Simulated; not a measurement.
# Li14P2N6O3 — quadrupolar parameters

The cell is a computed structure from the Materials Project (it need not be an observed phase), taken as it stands.

Space group P-3 (No. 147); a = 5.6986, c = 8.0720 Å, γ = 120.00°.

| site | Wyckoff | site symmetry | x | y | z |
| --- | --- | --- | --- | --- | --- |
| Li1 | 6g | 1 | 0.3784 | 0.0827 | 0.0910 |
| Li7 | 6g | 1 | 0.0429 | 0.3528 | 0.5892 |
| Li13 | 2c | 3.. | 0.0000 | 0.0000 | 0.2497 |
| P | 2d | 3.. | 0.6667 | 0.3333 | 0.7741 |
| N | 6g | 1 | 0.3769 | 0.0713 | 0.8258 |
| O23 | 2d | 3.. | 0.6667 | 0.3333 | 0.5536 |
| O25 | 1b | -3.. | 0.0000 | 0.0000 | 0.5000 |

One atom of each set is listed.

Method: Kohn–Sham DFT, r2SCAN, plane waves and PAW, scalar-relativistic, 500 eV cutoff, Γ-centred 5×5×3 k-points, Fermi–Dirac smearing 0.02 eV.

V_zz is the principal component of the electric field gradient with the largest magnitude, η = (V_xx − V_yy)/V_zz and C_Q = eQV_zz/h. ν_Q = 3|C_Q|/[2I(2I − 1)].

Li-6: I = 1, Q = -0.8080 mb; 14N: I = 1, Q = 20.44 mb; 17O: I = 5/2, Q = -25.58 mb. Q values from Pyykkö, Mol. Phys. 116, 1328 (2018).

Question: Which values are expected at the nuclei?

Answer: 

```
site  atoms                                             first shell  C_Q (MHz)     η  ν_Q (MHz)
 Li1      6                 4 N at 2.03–2.14 Å; also 1 Li at 2.34 Å     -0.003  0.75      0.004
 Li7      6  1 N at 1.99 Å, 3 O at 2.03–2.11 Å; also 1 Li at 2.30 Å     -0.005  0.88      0.007
Li13      2       1 O at 2.02 Å, 3 N at 2.07 Å; also 3 Li at 2.30 Å     -0.001  0.00      0.002
   N      6                      1 P at 1.63 Å, 6 Li at 1.99–2.14 Å       1.64  0.25       2.47
 O23      2                      1 P at 1.78 Å, 6 Li at 2.08–2.11 Å      -4.78  0.00      0.718
 O25      1                                     8 Li at 2.02–2.03 Å      0.763  0.00      0.114
```

An axis of threefold or higher order runs through Li13, O23 and O25, so V_zz lies along it and η is zero. At N V_zz points along its shortest bond, to P (within 4°).

P has no stable isotope with a ground-state quadrupole moment in the table, so these sites are left out.

With these PAW files V_zz is typically within 2 to 3 % of all-electron values, but misses above 10 % occur on Li.

Hardware: 1 thread of Arm Neoverse V1 (aarch64; 8 cores open to the job, memory cap 2.5 GiB, no GPU), a shared host with a load of 0.6 a core. Wall time 67 s, CPU time 67 s, peak memory 1.1 GiB.
